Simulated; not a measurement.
# PbSe: the effect of functional

The system is PbSe, a slab with vacuum.

```
CELL_PARAMETERS angstrom
4.32476 0.00000 0.00000
-0.01010 4.32475 0.00000
-2.15733 -2.16238 11.75582
ATOMIC_POSITIONS crystal
Pb 0.80684 0.80730 0.61844
Pb 0.18545 0.19981 0.38238
Se 0.28733 0.32315 0.62319
Se 0.68427 0.69990 0.37796
```

The cell isn't the ideal one: volume scaled by 0.94.

Alike in all runs:

| Item | Value |
| --- | --- |
| Program | unnamed code |
| Task | single point |
| Potentials or basis | all-electron LAPW, scalar-relativistic |
| Cutoff | 213 eV (chosen from the basis error) |
| Basis error allowed | 0.002 eV/atom |
| k mesh | 6 × 6 × 3 |
| Occupations | fermi-dirac, width 0.05 eV |
| Spin | no spin polarisation |

| functional | gap on the mesh (eV) | largest force (eV/Å) |
| --- | --- | --- |
| LDA | 1.47 | 0.29 |
| PBEsol | 1.51 | 0.20 |
| r2SCAN | ? | ? |

Problem. What does the run with functional r2SCAN give?

Solution. gap on the mesh 1.86 eV; largest force 0.19 eV/Å.

Caveats: spin-orbit coupling is left out, which as a rule narrows the gap of such compounds by several tenths of an eV.

A k mesh can miss the band edges.

Wall time of the runs with 4 atoms in the input: LDA single point, 2.9 min; PBEsol single point, 3.1 min; r2SCAN single point, 3.4 min. They ran on 2 threads of Arm Neoverse V1. This isn't a like-for-like benchmark. The hosts were shared, and the program was a development build.
